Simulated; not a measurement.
**ZnPt across functionals**

```
Zn Pt
1.0
     2.86400    0.00000    0.00000
     0.00000    2.86400    0.00000
     0.00000    0.00000    3.51000
Zn Pt
1 1
Cartesian
  1.4320 1.4320 1.7550
  0.0000 0.0000 0.0000
```

Atoms are numbered in the order listed.

The cell is COD entry 1522602, as deposited and not checked against the literature; nothing was relaxed.

Spin–orbit coupling is left out, though it moves levels of the heavy atoms by tenths of an eV or more.

One fixed cell is solved with several functionals by full-potential LAPW, scalar-relativistically. A positive pressure means that the functional wants a larger cell.

The runs use a Γ-centred 11×11×9 k mesh, Fermi–Dirac smearing of 0.05 eV, basis error target 0.25 meV/atom, no spin polarisation.

| setting | P (GPa) | lowest level at Γ above −25 eV, from the valence-band top or, without a gap, the Fermi level (eV) |
| --- | --- | --- |
| PBE | 2.50 | -10.30 |
| LDA | -10.98 | -10.34 |
| PBEsol | -5.85 | -10.33 |
| r²SCAN | -3.24 | -10.65 |

Run times: 4 timed runs behind this (inputs of 2 atoms) took 50 to 84 s of wall time each, on one thread of Arm Neoverse V1 (where recorded). Some hosts were shared, so the times are rough. The program was a development build.
